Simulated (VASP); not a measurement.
A run of VASP 6.6.1 is set up as follows.

File INCAR:

```
ALGO = Fast
EDIFF = 1E-6
ENCUT = 500
GGA = PE
ISIF = 2
ISMEAR = 0
LASPH = T
LCHARG = F
LREAL = F
LWAVE = F
NBANDS = 19
NELM = 60
PREC = Accurate
SIGMA = 0.02
```

Contents of KPOINTS:

```
k-points
0
Gamma
  3 3 4
```

POSCAR

```
CaF2
1.0
    3.7495730000      0.0000000000      0.0000000000
    0.0000000000      3.7495730000      0.0000000000
    0.0000000000      0.0000000000      3.0228940000
Ca F
1 2
Direct
    0.0000000000      0.0000000000      0.5000000000
    0.5000000000      0.0000000000      0.0000000000
    0.0000000000      0.5000000000      0.0000000000
```

Potentials or basis: VASP PAW PBE potentials, release 64 (Ca_sv_GW, F_GW).

Launch:

```bash
$ cat potpaw_PBE.64/Ca_sv_GW/POTCAR potpaw_PBE.64/F_GW/POTCAR > POTCAR
$ mpirun -np 1 vasp_std > vasp.out
```

Q: What does it give for the band gap on the k mesh?

A: 5.37 eV, indirect (least direct gap 5.75 eV).

Caveat: the k mesh is coarse (spacing up to 0.56 Å⁻¹), so the values aren't converged; an odd mesh through Γ misses points on the zone boundary, where band edges often lie. As with any semilocal functional, this PBE gap is likely too small.

Run time: the PBE single point behind this (3 atoms in its input) needed 9.7 s of wall time on one MPI rank of Intel Xeon Platinum 8488C (Sapphire Rapids). The host was shared with other jobs.
